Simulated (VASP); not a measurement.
# BaO (Fm-3m) in VASP: further runs

The runs below take BaO through single point, relaxation of cell and atoms, with PBE.

Everything below comes from runs of VASP 6.6.1. Logs are shortened: lines on timing, memory, paths and dates and some standing lists are left out, and cuts for length are marked.

## (1) The cell of the first run

The structure is cubic, space group Fm-3m (No. 225). The conventional cell has a = 5.569 Å, b = 5.569 Å, c = 5.569 Å, α = 90.00°, β = 90.00°, γ = 90.00°. Within 3.7 Å of Ba (site symmetry m-3m) lie 6 O at 2.78 Å. Within 3.7 Å of O (site symmetry m-3m) lie 6 Ba at 2.78 Å.

## (2) Single point, PBE

INCAR reads:

```
SYSTEM = BaO
PREC = Accurate ; ENCUT = 520
EDIFF = 1E-6 ; ISMEAR = 0
SIGMA = 0.01 ; LREAL = .FALSE.
LASPH = .TRUE. ; NELM = 60
ALGO = Normal ; ISIF = 2
LWAVE = .FALSE. ; LCHARG = .FALSE.
GGA = PE ; NBANDS = 15
```

KPOINTS reads:

```
Automatic mesh
0
G
  8 8 8
  0 0 0
```

POSCAR reads:

```
BaO
1.0
    0.0000000000      2.7844105858      2.7844105858
    2.7844105858      0.0000000000      2.7844105858
    2.7844105858      2.7844105858      0.0000000000
Ba O
1 1
Direct
    0.0000000000      0.0000000000      0.0000000000
    0.5000000000      0.5000000000      0.5000000000
```

Potentials or basis: VASP PAW PBE potentials, release 64 (Ba_sv, O).

The run is started by

```
cat potpaw_PBE.64/Ba_sv/POTCAR potpaw_PBE.64/O/POTCAR > POTCAR
mpirun -np 1 vasp_std > vasp.out
```

OUTCAR:

```text
SYSTEM = BaO
   PREC = Accurate
   ENCUT = 520
   EDIFF = 1E-6
   ISMEAR = 0
   LREAL = .FALSE.
   LASPH = .TRUE.
   NELM = 60
   ISIF = 2
   GGA = PE

 ion  position               nearest neighbor table
   1  0.000  0.000  0.000-   2 2.78   2 2.78   2 2.78   2 2.78   2 2.78   2 2.78
   2  0.500  0.500  0.500-   1 2.78   1 2.78   1 2.78   1 2.78   1 2.78   1 2.78

  LATTYP: Found a face centered cubic cell.
 ALAT       =     5.5688211716

  Lattice vectors:

 A1 = (   0.0000000000,   2.7844105858,   2.7844105858)
 A2 = (   2.7844105858,   0.0000000000,   2.7844105858)
 A3 = (   2.7844105858,   2.7844105858,   0.0000000000)

Analysis of symmetry for initial positions (statically):
=====================================================================
 Subroutine PRICEL returns:
 Original cell was already a primitive cell.

 Routine SETGRP: Setting up the symmetry group for a
 face centered cubic supercell.

 Subroutine GETGRP returns: Found 48 space group operations
 (whereof 48 operations were pure point group operations)
 out of a pool of 48 trial point group operations.

The static configuration has the point symmetry O_h .

Analysis of symmetry for dynamics (positions and initial velocities):
=====================================================================
 Subroutine PRICEL returns:
 Original cell was already a primitive cell.

 Routine SETGRP: Setting up the symmetry group for a
 face centered cubic supercell.

 Subroutine GETGRP returns: Found 48 space group operations
 (whereof 48 operations were pure point group operations)
 out of a pool of 48 trial point group operations.

The dynamic configuration has the point symmetry O_h .

 Subroutine INISYM returns: Found 48 space group operations
 (whereof 48 operations are pure point group operations),
 and found     1 'primitive' translations

----------------------------------------------------------------------------------------

                                     Primitive cell

  volume of cell :      43.1747

  direct lattice vectors                    reciprocal lattice vectors
     0.000000000  2.784410586  2.784410586    -0.179571218  0.179571218  0.179571218
     2.784410586  0.000000000  2.784410586     0.179571218 -0.179571218  0.179571218
     2.784410586  2.784410586  0.000000000     0.179571218  0.179571218 -0.179571218

  length of vectors
     3.937751214  3.937751214  3.937751214     0.311026473  0.311026473  0.311026473

  position of ions in fractional coordinates (direct lattice)
     0.000000000  0.000000000  0.000000000
     0.500000000  0.500000000  0.500000000

  ion indices of the primitive-cell ions
   primitive index   ion index
                 1           1
                 2           2

----------------------------------------------------------------------------------------

 KPOINTS: Automatic mesh

Automatic generation of k-mesh.
 Grid dimensions read from file:
 generate k-points for:    8    8    8

 Generating k-lattice:

  Cartesian coordinates                     Fractional coordinates (reciprocal lattice)
    -0.022446402  0.022446402  0.022446402     0.125000000  0.000000000  0.000000000
     0.022446402 -0.022446402  0.022446402     0.000000000  0.125000000  0.000000000
     0.022446402  0.022446402 -0.022446402     0.000000000  0.000000000  0.125000000

  Length of vectors
     0.038878309  0.038878309  0.038878309

  Shift w.r.t. Gamma in fractional coordinates (k-lattice)
     0.000000000  0.000000000  0.000000000

 Subroutine IBZKPT returns following result:
 ===========================================

 Found     29 irreducible k-points:

 Following reciprocal coordinates:
            Coordinates               Weight
  0.000000  0.000000  0.000000      1.000000
  0.125000  0.000000  0.000000      8.000000
  0.250000  0.000000  0.000000      8.000000
  0.375000  0.000000  0.000000      8.000000
  0.500000  0.000000  0.000000      4.000000
  0.125000  0.125000  0.000000      6.000000
[... 16 lines left out ...]
  0.500000  0.250000  0.125000     48.000000
 -0.375000  0.250000  0.125000     24.000000
 [... further k-points ...]
   k-points           NKPTS =     29   k-points in BZ     NKDIM =     29   number of bands    NBANDS=     15
   number of dos      NEDOS =    301   number of ions     NIONS =      2
   total plane-waves  NPLWV =  27000
   dimension x,y,z NGX =    30 NGY =   30 NGZ =   30
   dimension x,y,z NGXF=    60 NGYF=   60 NGZF=   60
   ions per type =               1   1
   NGX,Y,Z   is equivalent  to a cutoff of  12.67, 12.67, 12.67 a.u.
   NGXF,Y,Z  is equivalent  to a cutoff of  25.33, 25.33, 25.33 a.u.
 SYSTEM =  BaO
   PREC   = accura    normal or accurate (medium, high low for compatibility)
   ISTART =      0    job   : 0-new  1-cont  2-samecut
   ICHARG =      2    charge: 1-file 2-atom 10-const
   ISPIN  =      1    spin polarized calculation?
   LNONCOLLINEAR =      F non collinear calculations
   LSORBIT =      F    spin-orbit coupling
   LASPH  =      T    aspherical Exc in radial PAW
   ENCUT  =  520.0 eV  38.22 Ry    6.18 a.u.   7.32  7.32  7.32*2*pi/ulx,y,z
   NELM   =     60;   NELMIN=  2; NELMDL= -5     # of ELM steps
   EDIFF  = 0.1E-05   stopping-criterion for ELM
   LREAL  =      F    real-space projection
   EDIFFG = 0.1E-04   stopping-criterion for IOM
   NSW    =      0    number of steps for IOM
   IBRION =     -1    ionic relax: 0-MD 1-quasi-New 2-CG
   NFREE  =      0    steps in history (QN), initial steepest desc. (CG)
   ISIF   =      2    stress and relaxation
   ISYM   =      2    0-nonsym 1-usesym 2-fastsym
   POTIM  = 0.5000    time-step for ionic-motion
   TEBEG  =    0.0;   TEEND  =   0.0 temperature during run
   PSTRESS=    0.0 pullay stress
   NELECT =      16.0000    total number of electrons
   NUPDOWN=      -1.0000    fix difference up-down
   EMIN   =  10.00;   EMAX   =-10.00  energy-range for DOS
   EFERMI =   0.00;   METHOD = LEGACY
   ISMEAR =     0;   SIGMA  =   0.01  broadening in eV -4-tet -1-fermi 0-gaus
   EFERMI_NEDOS =   21; number of points for ismear=-14 and -15
   IALGO  =     38    algorithm
   IMIX   =      4    mixing-type and parameters
     AMIX     =   0.40;   BMIX     =  1.00
     AMIX_MAG =   1.60;   BMIX_MAG =  1.00
  volume/ion in A,a.u.               =      21.59       145.68
  Fermi-wavevector in a.u.,A,eV,Ry     =   1.175903  2.222135 18.813431  1.382748
  Thomas-Fermi vector in A             =   2.312276
   LORBIT       =      0    0 simple, 1 ext, 2 COOP (PROOUT), +10 PAW based schemes
   GGA     = PE    functional components
   LHFCALC =     F    Hartree Fock is set to
   AEXX    =    0.0000 exact exchange contribution
   IVDW    =     0    specifies the selected vdW correction
   LEPSILON=     F    determine dielectric tensor
   LRPA    =     F    only Hartree local field effects (RPA)
 non-spin polarized calculation
 Gauss-broadening in eV      SIGMA  =   0.01
  energy-cutoff  :      520.00
  volume of cell :       43.17
 maximum number of plane-waves:      1211
 NGX is ok and might be reduce to    30
   NGX = 15   NGY = 15   NGZ = 15

 number of electron      16.0000000 magnetization

 Free energy of the ion-electron system (eV)
  ---------------------------------------------------
  ext. energy  EPLUGINS =         0.00000000
  ---------------------------------------------------
  free energy    TOTEN  =       -11.80333770 eV

  energy without entropy =      -11.80333770  energy(sigma->0) =      -11.80333770

 E-fermi :   1.8290     XC(G=0):  -9.5458

 val. band max:        1.7649006766   @ k =   0.5000   0.5000   0.0000
 cond. band min:       3.7930811336   @ k =   0.5000   0.5000   0.0000
 fundamental gap:      2.0281804570
 Fermi energy:         1.8289532126

 k-point     1 :       0.0000    0.0000    0.0000
  band No.  band energies     occupation
      1     -24.1476      2.00000
      2     -13.2044      2.00000
      3      -8.6898      2.00000
      4      -8.6898      2.00000
      5      -8.6898      2.00000
      6       1.4642      2.00000
      7       1.4642      2.00000
      8       1.4642      2.00000
      9       5.2410      0.00000
     10       6.4564      0.00000
     11       6.4564      0.00000
     12       6.4564      0.00000
     13       8.6819      0.00000
     14       8.6819      0.00000
     15      11.7266      0.00000

 k-point     2 :       0.1250    0.0000    0.0000
  band No.  band energies     occupation
      1     -24.1139      2.00000
      2     -13.3045      2.00000
      3      -8.7250      2.00000
      4      -8.7075      2.00000
      5      -8.7075      2.00000
      6       1.1316      2.00000
      7       1.2702      2.00000
      8       1.2702      2.00000
      9       5.8713      0.00000
     10       6.3407      0.00000
     11       6.7405      0.00000
     12       6.7405      0.00000
     13       9.0694      0.00000
     14       9.0694      0.00000
     15      12.6640      0.00000

 k-point     3 :       0.2500    0.0000    0.0000
  band No.  band energies     occupation
      1     -24.0306      2.00000
      2     -13.5470      2.00000
      3      -8.8039      2.00000
      4      -8.7493      2.00000
      5      -8.7493      2.00000
      6       0.5123      2.00000
      7       0.8560      2.00000
      8       0.8560      2.00000
      9       6.2297      0.00000
     10       7.4560      0.00000
     11       7.5078      0.00000
     12       7.5078      0.00000
     13      10.0326      0.00000
     14      10.0326      0.00000
     15      14.6824      0.00000
[... 343 lines left out ...]
 k-point    23 :       0.5000    0.2500    0.1250
  band No.  band energies     occupation
      1     -23.9026      2.00000
      2     -13.6867      2.00000
      3      -9.2642      2.00000
      4      -9.1426      2.00000
      5      -8.8062      2.00000
      6       0.3858      2.00000
      7       0.6436      2.00000
      8       1.2420      2.00000
      9       5.9094      0.00000
     10       7.7098      0.00000
     11       9.0569      0.00000
     12       9.2114      0.00000
     13      11.1763      0.00000
     14      12.6071      0.00000
     15      14.4380      0.00000

 k-point    24 :      -0.3750    0.2500    0.1250
  band No.  band energies     occupation
      1     -23.8740      2.00000
      2     -13.7315      2.00000
      3      -9.2840      2.00000
      4      -9.2815      2.00000
      5      -8.7987      2.00000
      6       0.2913      2.00000
      7       0.8765      2.00000
      8       0.9450      2.00000
      9       6.6056      0.00000
     10       7.2062      0.00000
     11       9.5205      0.00000
     12       9.5656      0.00000
     13      11.7229      0.00000
     14      13.4101      0.00000
     15      13.7598      0.00000

 [... further k-points ...]

------------------------ aborting loop because EDIFF is reached ----------------------------------------

  FORCE on cell =-STRESS in cart. coord.  units (eV):
  Direction    XX          YY          ZZ          XY          YZ          ZX
  --------------------------------------------------------------------------------------
  -------------------------------------------------------------------------------------
  Total        0.4811681      0.4811681      0.4811681      0.0000000     -0.0000000     -0.0000000
  in kB       17.8557296     17.8557296     17.8557296      0.0000000     -0.0000000     -0.0000000
  external PRESSURE =      17.8557296 kB  Pullay stress =       0.0000000 kB

 VOLUME and BASIS-vectors are now :
 -----------------------------------------------------------------------------
  energy-cutoff  :      520.00
  volume of cell :       43.17
      direct lattice vectors                 reciprocal lattice vectors
     0.000000000  2.784410586  2.784410586    -0.179571218  0.179571218  0.179571218
     2.784410586  0.000000000  2.784410586     0.179571218 -0.179571218  0.179571218
     2.784410586  2.784410586  0.000000000     0.179571218  0.179571218 -0.179571218

 POSITION                                       TOTAL-FORCE (eV/Angst)
 -----------------------------------------------------------------------------------
      0.00000      0.00000      0.00000        -0.000000     -0.000000      0.000000
      2.78441      2.78441      2.78441         0.000000      0.000000     -0.000000
 -----------------------------------------------------------------------------------
    total drift:                                0.000000      0.000000      0.000000

  FREE ENERGIE OF THE ION-ELECTRON SYSTEM (eV)
  ---------------------------------------------------
  free  energy   TOTEN  =       -11.8033377039 eV

  energy  without entropy=      -11.8033377039  energy(sigma->0) =      -11.80333770
```

It took 14 s on 1 thread of Intel Xeon 6975P-C (Granite Rapids), shared host; peak memory 0.17 GiB.

What came out:

| Quantity | Value |
| --- | --- |
| Free energy | -11.8033 eV |
| Pressure | 1.8 GPa |
| Band gap on the k mesh | 2.03 eV, direct |

Levels at points of the mesh, in eV from the valence-band top:
```tsv
k point	band 5	band 6	band 7	band 8	band 9	band 10	band 11	band 12
(0.00, 0.00, 0.00)	-10.45	-0.30	-0.30	-0.30	3.48	4.69	4.69	4.69
(0.50, 0.00, 0.00)	-10.57	-1.93	-1.40	-1.40	4.91	7.11	7.11	8.10
(0.50, 0.50, 0.00)	-11.01	-0.13	-0.13	0.00	2.03	5.91	8.82	9.29
```

Caveat: spin-orbit coupling is left out, which moves the levels of the heavy elements. A k mesh can miss the band edges.

## (3) Relaxation of cell and atoms, PBE

INCAR reads:

```
SYSTEM = BaO
  PREC = Accurate
  ENCUT = 600
  EDIFF = 1E-6
  ISMEAR = 0
  SIGMA = 0.01
  LREAL = .FALSE.
  LASPH = .TRUE.
  NELM = 100
  ALGO = Normal
  ISIF = 3
  LWAVE = .FALSE.
  LCHARG = .FALSE.
  GGA = PE
  IBRION = 2
  NSW = 80
  EDIFFG = -0.001
```

KPOINTS is that of step 2.

POSCAR is that of step 2.

Potentials or basis: VASP PAW PBE potentials, release 64 (Ba_sv, O).

The run is started by

```
cat potpaw_PBE.64/Ba_sv/POTCAR potpaw_PBE.64/O/POTCAR > POTCAR
mpirun -np 1 vasp_std > vasp.out
```

Wall time 26 s (1 thread of Intel Xeon 6975P-C (Granite Rapids), shared host); peak memory 0.18 GiB.

The run converged. Its results:

```
Free energy                            : -11.8106 eV
Relaxed volume                         : 22.10 Å³/atom
Relaxed cell                           : a = 3.969 Å, b = 3.969 Å, c = 3.969 Å, α = 60.00°, β = 60.00°, γ = 60.00°
Space group after relaxing (to 0.05 Å) : Fm-3m (No. 225)
Energy gained by relaxing              : 2.7 meV/atom
Ionic steps                            : 5
Pressure after relaxing                : 0.0 GPa
Band gap on the k mesh                 : 2.10 eV, direct
```

The path:
```
step  energy change (eV)  largest force (eV/Å)  pressure (GPa)  volume (Å³)
   1              0.0000                0.0000            1.70        43.17
   2             -0.0046                0.0000           -0.62        44.62
   3             -0.0054                0.0000            0.01        44.21
   4             -0.0054                0.0000           -0.02        44.23
   5             -0.0054                0.0000           -0.01        44.21
```

Final structure:
```cif
data_structure
_symmetry_space_group_name_H-M 'P 1'
_symmetry_Int_Tables_number 1
_cell_length_a 3.9690
_cell_length_b 3.9690
_cell_length_c 3.9690
_cell_angle_alpha 60.000
_cell_angle_beta 60.000
_cell_angle_gamma 60.000
_cell_volume 44.21
loop_
_atom_site_label
_atom_site_type_symbol
_atom_site_fract_x
_atom_site_fract_y
_atom_site_fract_z
_atom_site_occupancy
Ba1 Ba 0.00000 0.00000 0.00000 1
O1 O 0.50000 0.50000 0.50000 1
```

Levels at points of the mesh, in eV from the valence-band top:
```tsv
k point	band 6	band 7	band 8	band 9	band 10	band 11
(0.00, 0.00, 0.00)	-0.24	-0.24	-0.24	3.38	4.70	4.70
(0.50, 0.00, 0.00)	-1.84	-1.30	-1.30	4.88	7.04	7.04
(0.50, 0.50, 0.00)	-0.10	-0.10	0.00	2.10	5.82	8.71
```

Caveat: spin-orbit coupling is left out, which moves the levels of the heavy elements. PBE usually gives volumes a little too large and moduli too small.
